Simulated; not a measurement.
## CrWN2 under changes of volume

One of the cells (9.418 Å³/atom); the others are scaled copies at fixed shape and fractional positions:

```
W Cr N
1.0
     1.42846    0.82472    5.32955
    -1.42846    0.82472    5.32955
     0.00000   -1.64944    5.32955
W Cr N
1 1 2
Direct
  0.00161 0.00161 0.00161
  0.16791 0.16791 0.16791
  0.75263 0.75263 0.75263
  0.58305 0.58305 0.58305
```

The cell comes from a database or a generator and needn't be the stable form of this composition.

| Item | Value |
| --- | --- |
| Program | unnamed code |
| Functional | r2SCAN |
| Potentials or basis | all-electron LAPW, scalar-relativistic |
| Cutoff | 352 eV (chosen from the basis error) |
| Basis error allowed | 0.002 eV/atom |
| k mesh | 11 × 11 × 11 |
| Occupations | fermi-dirac, width 0.05 eV |
| Spin | collinear spin, ferromagnetic start |
| Starting moments | [0.0, 3.0, 0.0, 0.0] μB |

```tsv
volume (Å³/atom)	energy over the lowest point (meV/atom)	pressure (GPa)	moment (μB per cell)	largest force (eV/Å)
8.853	64.49	30.5	2.54	0.857
9.041	34.25	21.2	2.60	0.818
9.230	?	?	?	?
9.418	3.14	5.9	2.77	0.767
9.606	0.00	-0.5	2.87	0.743
9.795	3.97	-6.1	2.98	0.720
9.983	14.19	-11.0	3.10	0.707
```

Task: What does the run at 9.230 Å³/atom give?

Result: Energy over the lowest point 14.21 meV/atom; pressure 13.1 GPa; moment 2.68 μB per cell; largest force 0.790 eV/Å.

Worked out: A Birch-Murnaghan fit of order 3 (a polynomial in V^(-2/3)) to the other rows has its minimum at 9.59 Å³/atom with B0 = V·E''(V) = 308 GPa and B' = 5.2 at fixed shape and positions, which overstates the stiffness. It gives 14.14 meV/atom at 9.230 Å³/atom, against the run's 14.21, and -dE/dV = 13.1 GPa, against 13.1. A parabola through the other rows of the moment, of slope 0.44 μB per Å³/atom there, gives 2.68 μB, against the run's 2.68.

Energies are extrapolated to zero smearing.

Caveats: a cell with one magnetic atom can't hold antiferromagnetic order, which such compounds often take.

Cost: 7 timed runs behind this (r2SCAN single point; inputs of 4 atoms) needed 2.9 to 3 min of wall time each (median 2.9 min), on 4 threads of Arm Neoverse V1. Launch command: `dft run input.yaml --threads 4 --pin off --max-ram 12288MiB --backend cpu --events-out ev --progress --plain --runs-dir out`. The hosts were shared with other jobs. The program was a development build.
